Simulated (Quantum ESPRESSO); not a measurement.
Wanted: the native input for a Quantum ESPRESSO 7.5 run.

```
Task                : single point
Functional          : PBE
Potentials or basis : SSSP 1.3 efficiency PBE
Cutoff              : 748 eV
Density cutoff      : 5987 eV
k mesh              : 9 × 9 × 9
Occupations         : fermi-dirac, width 0.05 eV
Spin                : no spin polarisation
Mixing beta         : 0.5
Most SCF iterations : 120
SCF threshold       : 6e-10 Ry
```

The system is SrC2.

```xyz
3
Lattice="-2.0572 2.0572 3.3830 2.0572 -2.0572 3.3830 2.0572 2.0572 -3.3830" Properties=species:S:1:pos:R:3 pbc="T T T"
Sr   -0.0215    0.0150   -0.0216
C     0.0226    0.0450    3.9860
C     0.0310    0.0454    2.8114
```

The cell isn't the ideal one: atoms moved at random, drawn with an rms of 0.05 Å.

These files were run (other wordings do the same):

pw.in

```
&CONTROL
  calculation = 'scf'
  prefix = 'pwscf'
  outdir = './tmp'
  pseudo_dir = './pseudo'
  tprnfor = .true.
  tstress = .true.
  disk_io = 'nowf'
/
&SYSTEM
  ibrav = 0
  nat = 3
  ntyp = 2
  ecutwfc = 55
  ecutrho = 440
  nbnd = 15
  occupations = 'smearing'
  smearing = 'fd'
  degauss = 0.00367493
/
&ELECTRONS
  conv_thr = 6d-10
  electron_maxstep = 120
  mixing_beta = 0.5
/
ATOMIC_SPECIES
Sr    87.6200 Sr_pbe_v1.uspp.F.UPF
C     12.0110 C.pbe-n-kjpaw_psl.1.0.0.UPF
CELL_PARAMETERS angstrom
  -2.0571500000    2.0571500000    3.3830000000
   2.0571500000   -2.0571500000    3.3830000000
   2.0571500000    2.0571500000   -3.3830000000
ATOMIC_POSITIONS crystal
Sr     0.0004460000   -0.0084180000   -0.0015780000
C      0.6000670000    0.5946160000    0.0164340000
C      0.4265580000    0.4230490000    0.0185810000
K_POINTS automatic
9 9 9 0 0 0
```

Potentials or basis: SSSP 1.3 efficiency PBE.

The run is started by

```sh
$ OMP_NUM_THREADS=1 pw.x -in pw.in > pw.out
```

Results of the run:

The pressure is 9.1 GPa. The largest force is 8.678 eV/Å and the band gap on the k mesh is 2.03 eV, indirect (least direct gap 2.77 eV).

Caveat: an odd mesh through Γ misses points on the zone boundary, where band edges often lie.

Wall time 4.4 min on 1 thread of Arm Neoverse V1, with other jobs on the host, peak memory 0.46 GiB.
